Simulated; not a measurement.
A plane-wave DFT run (scalar-relativistic PAW potentials unless the input names others): input and command.

```yaml
crystal:
  lattice:
    - [-2.87456018, 2.87456018, 3.86118883]
    - [2.87456018, -2.87456018, 3.86118883]
    - [2.87456018, 2.87456018, -3.86118883]
  atoms:
    - { symbol: K, position: [0.25, 0.75, 0.5] }
    - { symbol: K, position: [0.75, 0.25, 0.5] }
    - { symbol: H, position: [0.20278805, 0.79721195, 0.0] }
    - { symbol: H, position: [0.20278805, 0.20278805, 0.4055761] }
    - { symbol: H, position: [0.79721195, 0.20278805, 0.0] }
    - { symbol: H, position: [0.79721195, 0.79721195, 0.5944239] }
    - { symbol: Pt, position: [0.0, 0.0, 0.0] }
basis:
  ecutwfc: 420
kpoints:
  mp_grid: { grid: [1, 1, 1] }
hamiltonian:
  xc: pbe
scf:
  occupations: { method: gaussian, width: 0.02 }
  max_iter: 75
output:
  forces: true
  eigenvalues: true
  stress: true
relax:
  adjacent_minimum: "off"
  f_tol: 0.005
  max_steps: 80
  cell: { stress_tol: 0.05 }
```

```bash
dft run input.yaml --threads 4 --pin off --max-ram 9216MiB --backend cpu --events-out ev --progress --plain --runs-dir out
```

Abridged log:
```
Basis set: ecut = 420 eV, 2557 PW (Γ), exchange–correlation on 80×80×80 points (8 copies of the dense FFT grid, shifted against one another)
Bands: 27, of which v1, the nominal top of the filled ones, is band 20 counted from 1 (19 counted from 0)
Symmetry: 16 space group operations
k-points: 1
SCF iter   1: F=—  HF=-15665.625990 eV  |F-HF|=—  |Δ(HF+E_count)|=         —  Δρ=5.51e-3  dr2=5.38e-2  ethr=1.77e-3  ⟨swp⟩=7.0  Hψ=133  notcnv=0
SCF iter   2: F=—  HF=-15665.614169 eV  |F-HF|=—  |Δ(HF+E_count)|=   1.18e-2  Δρ=2.78e-3  dr2=9.99e-3  ethr=1.35e-4  ⟨swp⟩=2.0  Hψ=39  notcnv=0  defer=3
SCF iter   3: F=—  HF=-15665.612286 eV  |F-HF|=—  |Δ(HF+E_count)|=   1.88e-3  Δρ=1.03e-3  dr2=2.66e-3  ethr=2.50e-5  ⟨swp⟩=2.0  Hψ=45  notcnv=0  defer=3
SCF iter   4: F=—  HF=-15665.611956 eV  |F-HF|=—  |Δ(HF+E_count)|=   3.30e-4  Δρ=2.98e-4  dr2=1.09e-4  ethr=6.66e-6  ⟨swp⟩=2.0  Hψ=36  notcnv=0  defer=3
SCF iter   5: F=—  HF=-15665.612019 eV  |F-HF|=—  |Δ(HF+E_count)|=   6.26e-5  Δρ=5.29e-5  dr2=5.65e-6  ethr=2.72e-7  ⟨swp⟩=2.0  Hψ=34  notcnv=0  defer=3
SCF iter   6: F=—  HF=-15665.611993 eV  |F-HF|=—  |Δ(HF+E_count)|=   2.62e-5  Δρ=1.31e-5  dr2=2.33e-7  ethr=1.41e-8  ⟨swp⟩=2.0  Hψ=32  notcnv=0  defer=3
SCF iter   7: F=-15665.611994 eV  HF=-15665.611993 eV  |F-HF|=2.15e-8  |Δ(HF+E_count)|=   6.32e-7  Δρ=2.54e-6  dr2=1.34e-8  ethr=2.50e-10  ⟨swp⟩=10.0  Hψ=147  notcnv=0
SCF 1 converged in 7 iterations: F = -15665.611994 eV  dr2 = 1.34e-8
relax step   1: F+E_penalty+E_count = -15665.61199351 eV  Δ(F+E_penalty+E_count) = +0.000e0 eV  max|allowed force component| = 2.121e-1 eV/Å  Δτ_max = 0.0000 Å  P = -1.667 GPa  Ω = 127.621 Å³  (7 SCF iters, dr2 threshold 1.00e-7 eV, accepted)
Crystal: 7 atoms, lattice volume = 114.183 Å³
Basis set: ecut = 420 eV, 2205 PW (Γ), exchange–correlation on 80×80×80 points (8 copies of the dense FFT grid, shifted against one another)
Initial density: handed on by an earlier stage of this run
Initial wavefunctions: those handed on with the density
SCF iter   1: F=—  HF=-15665.894855 eV  |F-HF|=—  |Δ(HF+E_count)|=         —  Δρ=1.44e-2  dr2=4.01e-1  ethr=9.68e-4  ⟨swp⟩=1.0  Hψ=146  notcnv=0
   ...
SCF iter   3: F=—  HF=-15665.856181 eV  |F-HF|=—  |Δ(HF+E_count)|=   8.23e-6  Δρ=6.70e-5  dr2=4.18e-6  ethr=4.94e-8  ⟨swp⟩=2.0  Hψ=46  notcnv=0
SCF iter   4: F=—  HF=-15665.856136 eV  |F-HF|=—  |Δ(HF+E_count)|=   4.54e-5  Δρ=1.50e-5  dr2=3.30e-7  ethr=1.05e-8  ⟨swp⟩=2.0  Hψ=31  notcnv=0
SCF iter   5: F=—  HF=-15665.856136 eV  |F-HF|=—  |Δ(HF+E_count)|=   1.88e-7  Δρ=2.30e-6  dr2=1.04e-8  ethr=8.24e-10  ⟨swp⟩=2.0  Hψ=35  notcnv=0
SCF iter   6: F=-15665.856136 eV  HF=-15665.856136 eV  |F-HF|=9.09e-10  |Δ(HF+E_count)|=   2.08e-8  Δρ=4.37e-7  dr2=3.08e-10  ethr=2.18e-11  ⟨swp⟩=4.0  Hψ=83  notcnv=0
SCF 7 converged in 6 iterations: F = -15665.856136 eV  dr2 = 3.08e-10
relax step   7: F+E_penalty+E_count = -15665.85613614 eV  Δ(F+E_penalty+E_count) = -2.138e-4 eV  max|allowed force component| = 1.198e-6 eV/Å  Δτ_max = 0.0015 Å  P = +0.000 GPa  Ω = 103.844 Å³  energy of the carried Pulay correction = +1.606e-4 eV  (6 SCF iters, dr2 threshold 8.71e-9 eV, accepted)
SCF iter   1: F=—  HF=-15665.856128 eV  |F-HF|=—  |Δ(HF+E_count)|=         —  Δρ=5.59e-7  dr2=3.22e-10  ethr=1.87e-7  ⟨swp⟩=3.0  Hψ=209  notcnv=0
SCF iter   2: F=—  HF=-15665.856136 eV  |F-HF|=—  |Δ(HF+E_count)|=   7.71e-6  Δρ=4.08e-7  dr2=2.98e-10  ethr=1.00e-12  ⟨swp⟩=3.0  Hψ=65  notcnv=0
SCF iter   3: F=—  HF=-15665.856136 eV  |F-HF|=—  |Δ(HF+E_count)|=  2.75e-10  Δρ=2.23e-7  dr2=8.88e-11  ethr=1.00e-12  ⟨swp⟩=2.0  Hψ=35  notcnv=0
SCF iter   4: F=-15665.856136 eV  HF=-15665.856136 eV  |F-HF|=5.46e-12  |Δ(HF+E_count)|=  2.46e-10  Δρ=1.55e-7  dr2=1.97e-11  ethr=1.00e-12  ⟨swp⟩=5.0  Hψ=81  notcnv=0
SCF 8 converged in 4 iterations: F = -15665.856136 eV  dr2 = 1.97e-11
SCF converged after 4 iterations
Free energy (F): -15665.856136 eV
Harris-Foulkes:  -15665.856136 eV  (|F-HF|=5.46e-12)
Internal energy: -15665.856136 eV  (E = F + TS)
E sigma→0 (E₀):  -15665.856136 eV
Fermi energy:    6.293428 eV
--- Forces (eV/Å), atoms counted from 1 ---
  atom   1  K      0.00000000     0.00000000     0.00000000
  atom   2  K      0.00000000     0.00000000     0.00000000
  atom   3  H     -0.00000124     0.00000124     0.00000000
  atom   4  H      0.00000124     0.00000124     0.00000000
  atom   5  H      0.00000124    -0.00000124     0.00000000
  atom   6  H     -0.00000124    -0.00000124     0.00000000
  atom   7  Pt     0.00000000     0.00000000     0.00000000
--- Stress (GPa, compression-positive) ---
       -0.002700       0.000000       0.000000
        0.000000      -0.002700       0.000000
        0.000000       0.000000       0.004011
  P = ⅓ Tr σ = -0.0005 GPa (-0.005 kbar)
--- Relaxed structure (6 steps of the walk, 6 accepted, 2 SCFs on fresh bases) ---
  F+E_penalty+E_count = -15665.85613618 eV   max|allowed force component| = 1.239e-6 eV/Å   (the final SCF, on the basis selected at the relaxed cell)
  cell:  # Å, volume = 103.8436 Å³
    - [-2.72498581, 2.72498581, 3.49615874]
    - [2.72498581, -2.72498581, 3.49615874]
    - [2.72498581, 2.72498581, -3.49615874]
  atoms:
    - { symbol: K, position: [0.24999999, 0.75000000, 0.50000000] }
    - { symbol: K, position: [0.75000000, 0.24999999, 0.50000000] }
    - { symbol: H, position: [0.21658027, 0.78341972, 0.0] }
    - { symbol: H, position: [0.21658027, 0.21658027, 0.43316054] }
    - { symbol: H, position: [0.78341972, 0.21658027, 0.0] }
    - { symbol: H, position: [0.78341972, 0.78341972, 0.56683945] }
    - { symbol: Pt, position: [0.0, 0.0, 0.0] }
```

Question: Find the fault.

Answer: The fault is one k-point for a small cell (kpoints.mp_grid.grid: [6, 6, 6] → [1, 1, 1], the first being the value of the sound run). Setting it back cures it. The run converged all the same, with an energy at zero smearing 124 meV/atom below the reference's, a relaxed volume of 14.83 Å³/atom, pressure 0.00 GPa, largest force 0.000 eV/Å, gap on the mesh 5.43 eV, so convergence alone doesn't show that an input is right. A reference run from the same start on usual settings converged, and the end of its own relaxation has a relaxed volume of 18.93 Å³/atom, pressure 0.02 GPa, largest force 0.002 eV/Å, gap on the mesh 2.64 eV.

The run took 3.7 s on 4 threads of Intel(R) Xeon(R) Platinum 8375C CPU @ 2.90GHz (Ice Lake) (shared host), peak memory 0.37 GiB.